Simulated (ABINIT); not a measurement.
Ni3Ge, 4 atoms in the cell. Symmetry: Pm-3m, No. 221, cubic system. The conventional cell has a = 3.530 Å, b = 3.530 Å, c = 3.530 Å, α = 90.00°, β = 90.00°, γ = 90.00°. Ni (site symmetry 4/mmm) has 8 Ni at 2.50 Å and 4 Ge at 2.50 Å as nearest neighbours. Ge (site symmetry m-3m) has 12 Ni at 2.50 Å as nearest neighbours. The cell comes from a database or a generator and needn't be the stable form of this composition.

| Property | Result |
| --- | --- |
| Program | ABINIT 10.8.3 (patched build) |
| Task | Hubbard U by linear response |
| Functional | LDA |
| Potentials or basis | JTH PAW LDA v2.0 |
| Cutoff | 1116 eV |
| k mesh | 4 × 4 × 4 |
| Occupations | fermi-dirac, width 0.136 eV |
| Spin | collinear spin, ferromagnetic start |
| Starting moments | [1.0, 1.0, 1.0, 0.0] μB |
| Hubbard terms | Ni d U = 0 eV |
| Double counting (usepawu) | 1 |
| Occupation projector (dmatpuopt) | 2 |
| Perturbed atom | 1 |
| Perturbed element | Ni |
| Parameter computed | U |
| Potential shifts (eV) | [-0.1, 0.1] |
| Fine-grid cutoff | 1714.32 eV |

Potentials or basis: JTH PAW LDA v2.0.

The run is started by

```console
$ mpirun --bind-to none -np 4 abinit gs.abi > log 2>&1
$ ln -s gso_WFK runi_DS1_WFK
$ ln -s gso_WFK runi_DS2_WFK
$ mpirun --bind-to none -np 4 abinit run.abi > log 2>&1
$ lruj runo_DS1_LRUJ.nc runo_DS2_LRUJ.nc > lruj.log 2>&1
```

Hardware: 4 MPI ranks on Arm Neoverse V2, on a shared host.

Q: How long does it take, and how much memory?

A: It took 6.2 min on 4 MPI ranks on Arm Neoverse V2 (shared host), peak memory 0.68 GiB a rank. Counts: scf iterations 48, mpi ranks 4, k points 36, bands 42, plane waves 3738.
